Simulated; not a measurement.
Crystal: VSe2.

```xyz
3
Lattice="3.3550 0.0000 0.0000 -1.6775 2.9055 0.0000 0.0000 0.0000 6.1340" Properties=species:S:1:pos:R:3 pbc="T T T"
Se    1.6775    0.9685    4.6005
Se    0.0000    1.9370    1.5335
V     0.0000    0.0000    0.0000
```

Base run:

```yaml
Program: an electronic-structure code
Functional: PBE
Potentials_or_basis: built-in PAW
Cutoff: "420 eV (not typed: the program's choice for these potentials)"
k_mesh: 8 × 8 × 4
Occupations: fermi-dirac, width 0.05 eV
Spin: collinear spin, ferromagnetic start
Starting_moments: "[0.0, 0.0, 0.5] μB"
Fixed_moment: 0.5 μB
```

Its results: pressure 2.6 GPa; site moments Se -0.03; V +0.49 μB; largest force 0.361 eV/Å.

**Question.** The run is repeated on the same cell with these changes: fixed moment from 0.5 μB to 1 μB; moments at the start from [0.0, 0.0, 0.5] to [0.0, 0.0, 1.0]. What comes out?

**Answer.** Pressure 3.8 GPa; site moments Se -0.05; V +0.94 μB; largest force 0.346 eV/Å.

Caveats: this functional lacks dispersion, which binds the layers, so the pressure and a relaxed spacing across them are unreliable; the total moment is fixed, so each spin has its own Fermi level; the thresholds are loose for stress.

Timing: of two timed runs behind this (PBE single point; inputs of 3 atoms), the shorter took 6.1 s of wall time and the longer 7.1 s, on 2 threads of Arm Neoverse V1. Launch command: `dft run input.yaml --threads 2 --pin off --max-ram 5632MiB --backend cpu --events-out ev --progress --plain --runs-dir out`. The hosts were shared, so the times are rough. The program was a development build.
